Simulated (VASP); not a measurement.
## Te2Pd: relaxation of cell and atoms with PBE

The system is Te2Pd.

```
Te Pd
1.0
     4.10064    0.00000    0.00000
    -2.05032    3.55125    0.00000
     0.00000    0.00000    5.19704
Te Pd
2 1
Direct
  0.33333 0.66667 0.26299
  0.66667 0.33333 0.73701
  0.00000 0.00000 0.00000
```

```
Program                : VASP 6.6.1
Task                   : relaxation of cell and atoms
Functional             : PBE
Potentials or basis    : VASP PAW PBE potentials, release 64 (Te, Pd)
Cutoff                 : 600 eV
k mesh                 : 12 × 12 × 7
Occupations            : methfessel-paxton, width 0.1 eV
Spin                   : no spin polarisation
Further INCAR settings : ALGO = Normal; EDIFF = 1e-07; IBRION = 2; EDIFFG = -0.005; NSW = 90; ISIF = 3
```

```
Relaxed volume                         : 25.24 Å³/atom
Relaxed cell                           : a = 4.101 Å, b = 4.101 Å, c = 5.199 Å, α = 90.00°, β = 90.00°, γ = 120.00°
Space group after relaxing (to 0.05 Å) : P-3m1 (No. 164)
Energy gained by relaxing              : 0.0 meV/atom
Ionic steps                            : 5
Pressure after relaxing                : 0.0 GPa
Largest force after relaxing           : 0.004 eV/Å
Band gap on the k mesh                 : none (metal or under the smearing width)
```

Forces on the atoms (eV/Å):
```
Te   0.000  0.000 -0.004
Te   0.000  0.000  0.004
Pd   0.000  0.000  0.000
```

Final structure:
```
CELL_PARAMETERS angstrom
4.10115 0.00000 0.00000
-2.05057 3.55170 0.00000
0.00000 0.00000 5.19908
ATOMIC_POSITIONS crystal
Te 0.33333 0.66667 0.26292
Te 0.66667 0.33333 0.73708
Pd 0.00000 0.00000 0.00000
```

Levels at points of the mesh, in eV from the Fermi level:
| k point | band 8 | band 9 | band 10 | band 11 | band 12 | band 13 | band 14 | band 15 |
| --- | --- | --- | --- | --- | --- | --- | --- | --- |
| (0.00, 0.00, 0.00) | -2.23 | -0.09 | -0.09 | 0.65 | 0.65 | 1.78 | 3.12 | 4.93 |
| (0.50, 0.00, 0.00) | -2.97 | -2.95 | -2.76 | -2.30 | 0.05 | 2.22 | 3.94 | 5.84 |

Run time: 3 min on 1 thread of Intel(R) Xeon(R) 6975P-C (Granite Rapids) (shared host), peak memory 0.34 GiB.

The run has no spin-orbit coupling, so splittings on Te are missing.
